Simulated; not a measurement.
Hg on a Ga site in GaN, calculated

Computed with a plane-wave PAW code (scalar-relativistic, PAW set soft_2): PBE, collinear spin where a state has unpaired electrons to hold, 420 eV cutoff, k-mesh 2×2×2 shifted by half a step.

The relaxed host crystal (Kohn–Sham gap 1.71 eV over the whole zone):

```
Ga N
1.0
     3.21836    0.00000    0.00000
    -1.60918    2.78718    0.00000
     0.00000    0.00000    5.24311
Ga N
2 2
Direct
  0.66667 0.33333 0.49913
  0.33333 0.66667 0.99913
  0.66667 0.33333 0.87587
  0.33333 0.66667 0.37587
```

Supercell of 36 atoms, rows of the matrix [[2,1,1],[-1,1,1],[-1,-2,1]] times the cell vectors; Hg on a Ga site at (0.667, 0.333, 0.499) in fractions of the cell above. Atoms are relaxed at the host's cell; charged cells sit in a uniform background.

The defect was relaxed in the charges 0, -1. Distances from the Hg atom (Å), by shell of the perfect crystal:

| shell | perfect crystal | state A | state B |
| --- | --- | --- | --- |
| 4 N | 1.97 | 2.23 (2.22 to 2.23) | 2.22 (2.19 to 2.23) |
| 12 Ga | 3.22 | 3.24 (3.21 to 3.30) | 3.25 (3.21 to 3.32) |
| 1 N | 3.27 | 3.35 | 3.35 |

| state | moment of the cell (μB) | moment on Hg (μB) | gap of the cell on the mesh (eV) | carriers |
| --- | --- | --- | --- | --- |
| A | 0.00 | 0.00 | 2.51 | none in the bands |
| B | 1.00 | 0.07 | 0.00 | in a band of the host or near its edge |

On this mesh the host's own supercell has a gap of 3.09 eV.

Q: Which state has which charge?

A: A has charge -1; B has charge 0.

Q: What do these numbers say about the valence and the carriers?

A: At charge 0 a carrier lies in a band of the host or at its edge (levels aligned by the semicore states), so it isn't shown to be bound to the defect (semilocal functionals spread carriers too far and can miss a bound one), and no level is taken from that state.

No formation energy is given, since the neutral cell holds a carrier in a band.

Relaxed cell at charge -1:

```
GaN Hg_Ga charge -1
1.0
     4.8275    2.7872    5.2431
    -4.8275    2.7872    5.2431
     0.0000   -5.5744    5.2431
Hg Ga N
1 17 18
Direct
  0.3926 0.3926 0.7260
  0.3866 0.7227 0.3890
  0.7227 0.0556 0.7199
  0.3866 0.0556 0.0560
  0.7227 0.3866 0.3890
  0.0556 0.7227 0.7199
  0.7209 0.7209 0.0542
  0.0535 0.0535 0.3868
  0.0556 0.3866 0.0560
  0.4461 0.7827 0.7794
  0.4441 0.1078 0.4411
  0.7827 0.4461 0.7794
  0.4461 0.4461 0.1161
  0.7768 0.7768 0.4451
  0.1078 0.1078 0.7774
  0.7768 0.1118 0.1102
  0.1078 0.4441 0.4411
  0.1118 0.7768 0.1102
  0.5337 0.5337 0.8670
  0.5129 0.8450 0.5149
  0.8450 0.1816 0.8463
  0.5129 0.1816 0.1783
  0.8450 0.5129 0.5149
  0.1816 0.8450 0.8463
  0.8474 0.8474 0.1807
  0.1795 0.1795 0.5128
  0.1816 0.5129 0.1783
  0.2163 0.5893 0.5496
  0.2368 0.9023 0.2356
  0.5893 0.2163 0.5496
  0.2163 0.2163 0.9227
  0.5711 0.5711 0.2416
  0.9023 0.9023 0.5702
  0.5711 0.9082 0.9045
  0.9023 0.2368 0.2356
  0.9082 0.5711 0.9045
```

Caveats: semilocal functionals make gaps too small, which shifts levels too; small supercell, so energies and levels can be off by tenths of an eV; the atoms kept the symmetry of the start, so a distorted state could lie lower.

Hg on the Ga site acts as a single acceptor: with one valence electron fewer than Ga, it completes the bonding states only at charge -1, where the cell has a gap and Hg is best described as Hg(II) with a filled 5d shell. Removing an electron hardly changes the Hg–N distances and leaves only 0.07 μB on Hg. The hole therefore belongs mainly to the host's valence states, of N 2p character, and the neutral cell gives no sign of Hg(III).

The main structural effect is size. The four N neighbours move out from 1.97 to about 2.23 Å because Hg(II) is much larger than Ga(III), while the mean distance to the Ga shell barely changes, so much of the misfit is taken up by displacement of the nearest N atoms. Hg is known experimentally as a deep acceptor in GaN; the band-like hole found here probably reflects the functional's delocalisation bias and is no evidence for shallow doping.

Time and hardware: 6 of the runs behind this took 1.7 to 58 s of wall time each (median 12 s), on 8 threads of Arm Neoverse V2. For example: PBE single point (36 atoms), 4.4 s; PBE cell relaxation (4 atoms), 5.9 s; PBE phonon run, 18 s; PBE relaxation (2 runs, 36 atoms), 22 to 58 s each. Launch command: `dft run input.yaml --threads 8 --pin off --max-ram 16384MiB --backend cpu --events-out ev --progress --plain --runs-dir out`. The times give a sense of scale, and aren't a controlled comparison. The machines were shared, so the times are rough. The program was a development build.
